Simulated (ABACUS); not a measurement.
# SnS (Cmcm) in ABACUS: equation of state

Aim: energy against volume of SnS in PBEsol, for its equilibrium volume and stiffness.

All numbers are computed with ABACUS 3.10.1; they aren't measurements. Logs are shortened: lines on timing, memory, paths and dates and some standing lists are left out, and cuts for length are marked.

## Step 1: Starting point

The structure is orthorhombic, space group Cmcm (No. 63). Conventional cell: a = 4.148 Å, b = 11.480 Å, c = 4.177 Å, α = 90.00°, β = 90.00°, γ = 90.00°. Sn (site symmetry m2m) is surrounded by 5 S at 2.63 to 2.96 Å. Around S (site symmetry m2m) lie 5 Sn at 2.63 to 2.96 Å.

Measurements of this composition are mostly on another form, of space group No. 62.

## Step 2: Equation of state, PBEsol, 23.37 Å³/atom (volume scaled by 0.94)

Contents of INPUT:

```
INPUT_PARAMETERS
suffix              SnS
calculation         scf
basis_type          pw
pseudo_dir          ./
symmetry            1
dft_functional      pbesol
ecutwfc             73
pseudo_rcut         7
nspin               1
nbands              24
ks_solver           dav
smearing_method     fd
smearing_sigma      0.00367493
scf_thr             1e-08
scf_nmax            100
mixing_type         broyden
mixing_beta         0.7
cal_force           1
cal_stress          1
kpar                4
```

Contents of STRU:

```
ATOMIC_SPECIES
Sn 118.7100 Sn.upf
S 32.0600 S.upf

LATTICE_CONSTANT
1.8897261246

LATTICE_VECTORS
2.0316615895 -5.6228242640 0.0000000000
2.0316615895 5.6228242640 0.0000000000
0.0000000000 0.0000000000 4.0917311761

ATOMIC_POSITIONS
Direct

Sn
0.0
2
0.1200000000 0.8800000000 0.7500000000 1 1 1
0.8800000000 0.1200000000 0.2500000000 1 1 1

S
0.0
2
0.3490000000 0.6510000000 0.7500000000 1 1 1
0.6510000000 0.3490000000 0.2500000000 1 1 1
```

Contents of KPT:

```
K_POINTS
0
Gamma
7 7 7 0 0 0
```

Potentials or basis: PseudoDojo NC SR 0.4.1 PBEsol standard, plane waves.

Run with:

```bash
$ OMP_NUM_THREADS=1 mpirun -np 4 abacus > log
```

running log:

```text
ABACUS v3.10.1

               Atomic-orbital Based Ab-initio Computation at UStc

 ------------------------------------------------------------------------------------

 READING GENERAL INFORMATION
                           global_out_dir = OUT.SnS/
                           global_in_card = INPUT
                               pseudo_dir = ./
                              orbital_dir =
                                    DSIZE = 4
                                    GSIZE = 1

 READING UNITCELL INFORMATION
                                    ntype = 2
                  lattice constant (Bohr) = 1.88973
              lattice constant (Angstrom) = 1

 READING ATOM TYPE 1
                               atom label = Sn
                      L=0, number of zeta = 1
                      L=1, number of zeta = 1
                      L=2, number of zeta = 1
             number of atom for this type = 2

 READING ATOM TYPE 2
                               atom label = S
                      L=0, number of zeta = 1
                      L=1, number of zeta = 1
                      L=2, number of zeta = 1
             number of atom for this type = 2

                        TOTAL ATOM NUMBER = 4
DIRECT COORDINATES
    atom                   x                   y                   z     mag                  vx                  vy                  vz
taud_Sn1            0.1200000000        0.8800000000        0.7500000000  0.0000        0.0000000000        0.0000000000        0.0000000000
taud_Sn2            0.8800000000        0.1200000000        0.2500000000  0.0000        0.0000000000        0.0000000000        0.0000000000
taud_S1            0.3490000000        0.6510000000        0.7500000000  0.0000        0.0000000000        0.0000000000        0.0000000000
taud_S2            0.6510000000        0.3490000000        0.2500000000  0.0000        0.0000000000        0.0000000000        0.0000000000

                          Volume (Bohr^3) = 630.87
                             Volume (A^3) = 93.4851

 Lattice vectors: (Cartesian coordinate: in unit of a_0)
             +2.03166            -5.62282                  +0
             +2.03166            +5.62282                  +0
                   +0                  +0            +4.09173
 Reciprocal vectors: (Cartesian coordinate: in unit of 2 pi/a_0)
            +0.246104          -0.0889233                  +0
            +0.246104          +0.0889233                  -0
                   -0                  -0           +0.244395
 The esolver type has been set to : ksdft_pw

                PAO radial cut off (Bohr) = 7

 Read in pseudopotential file is Sn.upf
                     pseudopotential type = NC
          exchange-correlation functional = PBESOL
                 nonlocal core correction = 1
                        valence electrons = 14
                                     lmax = 2
                           number of zeta = 3
                     number of projectors = 6
                           L of projector = 0
[... 5 lines left out ...]
                PAO radial cut off (Bohr) = 7

 Read in pseudopotential file is S.upf
                     pseudopotential type = NC
          exchange-correlation functional = PBESOL
                 nonlocal core correction = 1
                        valence electrons = 6
                                     lmax = 2
                           number of zeta = 2
                     number of projectors = 6
                           L of projector = 0
                           L of projector = 0
                           L of projector = 1
                           L of projector = 1
                           L of projector = 2
                           L of projector = 2
     initial pseudo atomic orbital number = 26

 SETUP THE ELECTRONS NUMBER
            electron number of element Sn = 14
      total electron number of element Sn = 28
             electron number of element S = 6
       total electron number of element S = 12
            AUTOSET number of electrons:  = 40
                           occupied bands = 20
                                   NBANDS = 24
                                   NLOCAL = 36

%%%%%%%%%%%%%%%%%%%%%%%%%%%%%%%%%%%%%%%%%%%%%%%%%%%%%%%%%%%%%%%%%%%%%%%%%%%%%%%%%%%%%%%%%%%%%%%%%%%%%%%%%%
 Warning: the number of valence electrons in pseudopotential > 4 for Sn: [Kr] 4d10 5s2 5p2
 Pseudopotentials with additional electrons can yield (more) accurate outcomes, but may be less efficient.
 If you're confident that your chosen pseudopotential is appropriate, you can safely ignore this warning.
%%%%%%%%%%%%%%%%%%%%%%%%%%%%%%%%%%%%%%%%%%%%%%%%%%%%%%%%%%%%%%%%%%%%%%%%%%%%%%%%%%%%%%%%%%%%%%%%%%%%%%%%%%

 SETUP THE PLANE WAVE BASIS
 energy cutoff for charge/potential (unit:Ry) = 292
            fft grid for charge/potential = [ 64, 64, 45 ]
                        fft grid division = [ 1, 1, 1 ]
[... 70 lines left out ...]
       2  0.14285714  0.00000000  0.00000000  0.0117       1
       3  0.28571429  0.00000000  0.00000000  0.0117       2
       4  0.42857143  0.00000000  0.00000000  0.0117       3
       5  0.14285714  0.14285714  0.00000000  0.0058       8
       6  0.28571429  0.14285714  0.00000000  0.0117       9
[... 22 lines left out ...]
      29 -0.28571429  0.42857143  0.14285714  0.0233      67
      30 -0.28571429  0.28571429  0.14285714  0.0117      68
[... 34 further k points ...]

                               nkstot now = 64
[... K-POINTS DIRECT COORDINATES: 64 rows ...]

           k-point number in this process = 16
       minimum distributed K point number = 16
[... stars of the k points ...]

[... K-POINTS CARTESIAN COORDINATES: 16 rows ...]

[... K-POINTS DIRECT COORDINATES: 16 rows ...]

 SETUP PLANE WAVES FOR WAVE FUNCTIONS
     energy cutoff for wavefunc (unit:Ry) = 73
              fft grid for wave functions = [ 64, 64, 45 ]
                    number of plane waves = 8419
                         number of sticks = 561

 PARALLEL PW FOR WAVE FUNCTIONS
     PROC   COLUMNS(POT)             PW
        1            561           8419
 --------------- sum -------------------
        1            561           8419

 SETUP NONLOCAL PSEUDOPOTENTIALS IN PLANE WAVE BASIS
 Sn non-local projectors:
 projector 1 L=0
 projector 2 L=0
 projector 3 L=1
 projector 4 L=1
 projector 5 L=2
 projector 6 L=2
 S non-local projectors:
 projector 1 L=0
 projector 2 L=0
 projector 3 L=1
 projector 4 L=1
 projector 5 L=2
 projector 6 L=2
      TOTAL NUMBER OF NONLOCAL PROJECTORS = 72

 Init Non-Local PseudoPotential table :
 Init Non-Local-Pseudopotential done.

                                     npwx = 6679

 Make real space PAO into reciprocal space.
       max mesh points in Pseudopotential = 701
     dq(describe PAO in reciprocal space) = 0.01
                                    max q = 1030

 number of pseudo atomic orbitals for Sn is 3
WARNING: norm of atomic wavefunction # 2 of atomic type Sn is 0.999796, renormalized
WARNING: norm of atomic wavefunction # 3 of atomic type Sn is 0.992683, renormalized

 number of pseudo atomic orbitals for S is 2
WARNING: norm of atomic wavefunction # 1 of atomic type S is 0.999996, renormalized
WARNING: norm of atomic wavefunction # 2 of atomic type S is 0.999702, renormalized

 -------------------------------------------
 SELF-CONSISTENT
 -------------------------------------------
                                 init_chg = atomic

 PW ALGORITHM --------------- ION=   1  ELEC=   1--------------------------------

 Notice: Threshold on eigenvalues was too large.
 hsover_error=0.4 > DRHO=0.168993
 Origin diag ethr = 0.01
 New diag ethr = 0.000422483

 Density error is 0.17180808983
                          Error Threshold = 0.000422482940675
----------------------------------------------------------
     Energy           Rydberg                 eV
----------------------------------------------------------
 E_KohnSham     -358.6711334566      -4879.9711231277
 E_Harris       -360.8037245274      -4908.9865131944
 E_Fermi        0.6737352186         9.1666379165
----------------------------------------------------------
[... 63 lines left out ...]
 Density error is 4.13257416457e-09
                          Error Threshold = 3.82490877673e-10
----------------------------------------------------------
     Energy           Rydberg                 eV
----------------------------------------------------------
 E_KohnSham     -358.7259696220      -4880.7172074342
 E_KS(sigma->0) -358.7259677955      -4880.7171825830
 E_Harris       -358.7256511415      -4880.7128742844
 E_band         -13.3248736770       -181.2942071373
 E_one_elec     -107.5909796010      -1463.8503759754
 E_Hartree      78.2450540564        1064.5785754855
 E_xc           -99.8202021395       -1358.1235246083
 E_Ewald        -229.5598382849      -3123.3218326335
 E_entropy(-TS) -0.0000036531        -0.0000497025
 E_descf        0.0000000000         0.0000000000
 E_exx          0.0000000000         0.0000000000
 E_Fermi        0.6761311612         9.1992363883
----------------------------------------------------------

 charge density convergence is achieved
 final etot is -4880.7172074 eV
 EFERMI = 9.1992363883 eV

 STATE ENERGY(eV) AND OCCUPATIONS    NSPIN == 1
 1/16 kpoint (Cartesian) = 0.0000 0.0000 0.0000 (6679 pws)
       1       -12.4693     0.00583090
       2       -12.4605     0.00583090
       3       -12.4536     0.00583090
       4       -12.4340     0.00583090
       5       -12.4310     0.00583090
       6       -12.4244     0.00583090
[... 146 lines left out ...]
      23        10.7812    4.23924e-16
      24        11.5300    1.32788e-22

[... levels at 10 further k points ...]

------------------------------------------------------------------------------------------
 TOTAL-FORCE (eV/Angstrom)
------------------------------------------------------------------------------------------
                       Sn1         0.0000000000        -0.1094374723         0.0000000000
                       Sn2         0.0000000000         0.1094374723         0.0000000000
                        S1         0.0000000000        -0.1832934854         0.0000000000
                        S2         0.0000000000         0.1832934854         0.0000000000
------------------------------------------------------------------------------------------

----------------------------------------------------------------
 TOTAL-STRESS (KBAR)
----------------------------------------------------------------
       -16.3219436206        -0.0000000000         0.0000000000
         0.0000000000         8.0526753361         0.0000000000
         0.0000000000        -0.0000000000       -17.0553429524
----------------------------------------------------------------
 TOTAL-PRESSURE: -8.441537 KBAR

 --------------------------------------------
 !FINAL_ETOT_IS -4880.7172074342333872 eV
 --------------------------------------------
```

Wall time 66 s (4 MPI ranks of AMD EPYC 7R43 (Zen 3), shared host); peak memory 0.72 GiB.

Results:

```yaml
Free_energy: -4880.7172 eV
Pressure: -0.8 GPa
Largest_force: 0.183 eV/Å
Band_gap_on_the_k_mesh: 0.55 eV, indirect (least direct gap 0.78 eV)
```

Caveat: spin-orbit coupling is left out, which moves the levels of the heavy elements; an odd mesh through Γ misses points on the zone boundary, where band edges often lie; the cell was measured hot, at 905 K.

## Step 3: Equation of state, PBEsol, 23.87 Å³/atom (volume scaled by 0.96)

INPUT is that of step 2.

STRU: that of step 2 with these lines changed.

```diff
@@ -8,5 +8,5 @@
 LATTICE_VECTORS
-2.0316615895 -5.6228242640 0.0000000000
-2.0316615895 5.6228242640 0.0000000000
-0.0000000000 0.0000000000 4.0917311761
+2.0459695369 -5.6624229227 0.0000000000
+2.0459695369 5.6624229227 0.0000000000
+0.0000000000 0.0000000000 4.1205471338
```

KPT is that of step 2.

Potentials or basis: PseudoDojo NC SR 0.4.1 PBEsol standard, plane waves.

Run with:

```bash
$ OMP_NUM_THREADS=1 mpirun -np 4 abacus > log
```

It took 63 s on 4 MPI ranks of AMD EPYC 7R43 (Zen 3), shared host; peak memory 0.68 GiB.

It converged, with:

| Property | Result |
| --- | --- |
| Free energy | -4880.6989 eV |
| Pressure | -2.1 GPa |
| Largest force | 0.232 eV/Å |
| Band gap on the k mesh | 0.63 eV, indirect (least direct gap 0.83 eV) |

Caveat: spin-orbit coupling is left out, which moves the levels of the heavy elements; an odd mesh through Γ misses points on the zone boundary, where band edges often lie; the cell was measured hot, at 905 K.

## Step 4: Equation of state, PBEsol, 24.37 Å³/atom (volume scaled by 0.98)

INPUT is that of step 3.

STRU: that of step 3 with these lines changed.

```diff
@@ -8,5 +8,5 @@
 LATTICE_VECTORS
-2.0459695369 -5.6624229227 0.0000000000
-2.0459695369 5.6624229227 0.0000000000
-0.0000000000 0.0000000000 4.1205471338
+2.0600801175 -5.7014753493 0.0000000000
+2.0600801175 5.7014753493 0.0000000000
+0.0000000000 0.0000000000 4.1489655983
```

KPT is that of step 3.

Run with:

```bash
$ OMP_NUM_THREADS=1 mpirun -np 4 abacus > log
```

It took 65 s on 4 MPI ranks of AMD EPYC 7R43 (Zen 3), shared host; peak memory 0.68 GiB.

Results (log left out):

- Free energy: -4880.6661 eV
- Pressure: -3.2 GPa
- Largest force: 0.346 eV/Å
- Band gap on the k mesh: 0.71 eV, indirect (least direct gap 0.87 eV)

Caveat: spin-orbit coupling is left out, which moves the levels of the heavy elements; an odd mesh through Γ misses points on the zone boundary, where band edges often lie; the cell was measured hot, at 905 K.

## Step 5: Equation of state, PBEsol, 24.86 Å³/atom

INPUT is that of step 4.

STRU: that of step 4 with these lines changed.

```diff
@@ -8,5 +8,5 @@
 LATTICE_VECTORS
-2.0600801175 -5.7014753493 0.0000000000
-2.0600801175 5.7014753493 0.0000000000
-0.0000000000 0.0000000000 4.1489655983
+2.0740000000 -5.7400000000 0.0000000000
+2.0740000000 5.7400000000 0.0000000000
+0.0000000000 0.0000000000 4.1770000000
```

KPT is that of step 4.

Run with:

```bash
$ OMP_NUM_THREADS=1 mpirun -np 4 abacus > log
```

Wall time 69 s (4 MPI ranks of AMD EPYC 7R43 (Zen 3), shared host); peak memory 0.68 GiB.

It converged, with:

| Quantity | Value |
| --- | --- |
| Free energy | -4880.6203 eV |
| Pressure | -4.2 GPa |
| Largest force | 0.452 eV/Å |
| Band gap on the k mesh | 0.78 eV, indirect (least direct gap 0.90 eV) |

Caveat: spin-orbit coupling is left out, which moves the levels of the heavy elements; an odd mesh through Γ misses points on the zone boundary, where band edges often lie; the cell was measured hot, at 905 K.

## Step 6: Equation of state, PBEsol, 25.36 Å³/atom (volume scaled by 1.02)

INPUT is that of step 5.

STRU: that of step 5 with these lines changed.

```diff
@@ -8,5 +8,5 @@
 LATTICE_VECTORS
-2.0740000000 -5.7400000000 0.0000000000
-2.0740000000 5.7400000000 0.0000000000
-0.0000000000 0.0000000000 4.1770000000
+2.0877354996 -5.7780143529 0.0000000000
+2.0877354996 5.7780143529 0.0000000000
+0.0000000000 0.0000000000 4.2046630578
```

KPT is that of step 5.

Potentials or basis: PseudoDojo NC SR 0.4.1 PBEsol standard, plane waves.

Run with:

```bash
$ OMP_NUM_THREADS=1 mpirun -np 4 abacus > log
```

It took 65 s on 4 MPI ranks of AMD EPYC 7R43 (Zen 3), shared host; peak memory 0.68 GiB.

Results (log left out):

```yaml
Free_energy: -4880.5630 eV
Pressure: -5.0 GPa
Largest_force: 0.551 eV/Å
Band_gap_on_the_k_mesh: 0.85 eV, indirect (least direct gap 0.94 eV)
```

Caveat: spin-orbit coupling is left out, which moves the levels of the heavy elements; an odd mesh through Γ misses points on the zone boundary, where band edges often lie; the cell was measured hot, at 905 K.

## Step 7: Equation of state, PBEsol, 25.86 Å³/atom (volume scaled by 1.04)

INPUT is that of step 6.

STRU: that of step 6 with these lines changed.

```diff
@@ -8,5 +8,5 @@
 LATTICE_VECTORS
-2.0877354996 -5.7780143529 0.0000000000
-2.0877354996 5.7780143529 0.0000000000
-0.0000000000 0.0000000000 4.2046630578
+2.1012926035 -5.8155349779 0.0000000000
+2.1012926035 5.8155349779 0.0000000000
+0.0000000000 0.0000000000 4.2319668298
```

KPT is that of step 6.

Run with:

```bash
$ OMP_NUM_THREADS=1 mpirun -np 4 abacus > log
```

It took 71 s on 4 MPI ranks of AMD EPYC 7R43 (Zen 3), shared host; peak memory 0.72 GiB.

It converged, with:

* Free energy: -4880.4954 eV
* Pressure: -5.8 GPa
* Largest force: 0.643 eV/Å
* Band gap on the k mesh: 0.90 eV, indirect (least direct gap 0.97 eV)

Caveat: spin-orbit coupling is left out, which moves the levels of the heavy elements; an odd mesh through Γ misses points on the zone boundary, where band edges often lie; the cell was measured hot, at 905 K.

## Step 8: Equation of state, PBEsol, 26.35 Å³/atom (volume scaled by 1.06)

INPUT is that of step 7.

STRU: that of step 7 with these lines changed.

```diff
@@ -8,5 +8,5 @@
 LATTICE_VECTORS
-2.1012926035 -5.8155349779 0.0000000000
-2.1012926035 5.8155349779 0.0000000000
-0.0000000000 0.0000000000 4.2319668298
+2.1146769937 -5.8525776007 0.0000000000
+2.1146769937 5.8525776007 0.0000000000
+0.0000000000 0.0000000000 4.2589227593
```

KPT is that of step 7.

Run with:

```bash
$ OMP_NUM_THREADS=1 mpirun -np 4 abacus > log
```

It took 67 s on 4 MPI ranks of AMD EPYC 7R43 (Zen 3), shared host; peak memory 0.72 GiB.

Results (log left out):

- Free energy: -4880.4186 eV
- Pressure: -6.5 GPa
- Largest force: 0.730 eV/Å
- Band gap on the k mesh: 0.94 eV, indirect (least direct gap 1.00 eV)

Caveat: spin-orbit coupling is left out, which moves the levels of the heavy elements; an odd mesh through Γ misses points on the zone boundary, where band edges often lie; the cell was measured hot, at 905 K.

## Step 9: Equation of state, PBEsol

Potentials or basis: PseudoDojo NC SR 0.4.1 PBEsol standard, plane waves.

No new run: the results of the series are fitted here.

Results:

| Property | Result |
| --- | --- |
| Equilibrium volume | 23.06 Å³/atom (rough: see the caveat) |
| Bulk modulus at fixed shape and positions | 65 GPa (rough) |

Energy against volume, from the lowest point:
```tsv
volume (Å³/atom)	energy (meV/atom)
23.371	0.00
23.869	4.57
24.366	12.78
24.863	24.22
25.360	38.56
25.858	55.46
26.355	74.65
```

Caveat: the minimum lies near or beyond the end of the volumes run; the cell was scaled at fixed shape and fractional positions, which overstates the stiffness of a crystal with free parameters, most of all of layers and chains; the cell was measured hot, at 905 K.
